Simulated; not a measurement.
## Al$_{5}$W (P6_322): electronic heat capacity and spin susceptibility from the density of states

Theory: DFT PBE, scalar-relativistic, plane waves, PAW.

Plane waves to 420 eV, a k mesh through Γ of 9×9×4 on the computed 12-atom cell and Gaussian smearing (0.10 eV); no spin polarisation.

Relaxed cell: P6_322, a = 4.911 Å, b = 4.911 Å, c = 8.882 Å, α = 90.00°, β = 90.00°, γ = 120.00°, 12 atoms in the primitive cell. Whether it is the stable form of this composition wasn't checked.

The density of states at the Fermi level is 1.960 states/eV in the cell of 12 atoms (2 formula units; both spins, tetrahedra on a 14×14×6 mesh).

**Question.** What Sommerfeld coefficient and Pauli susceptibility does this give?

**Answer.** Per formula unit N(E_F) = 0.980 states/eV. γ = (π²/3) k_B² N(E_F) N_A = 2.357 mJ/(mol K²) per state/eV, so γ = 2.3 mJ/(mol K²), a mole of formula units. χ_P = μ_B² N(E_F) N_A = 3.23×10⁻⁵ emu/mol per state/eV gives 3.2×10⁻⁵ emu/mol. This is the bare band result: a measured γ of the same phase is as a rule larger by a factor 1 + λ from phonons and spin fluctuations, the spin part of χ is larger by the Stoner factor, and a measured χ also holds orbital and core terms. N(E_F) at one energy is sensitive to the mesh where the density of states has sharp peaks.

Spin-orbit coupling is left out, which matters for the bands of heavy elements.

Cost: 1 run of about 2 core-minutes, on Intel Xeon 6975P-C (Granite Rapids) (shared hosts).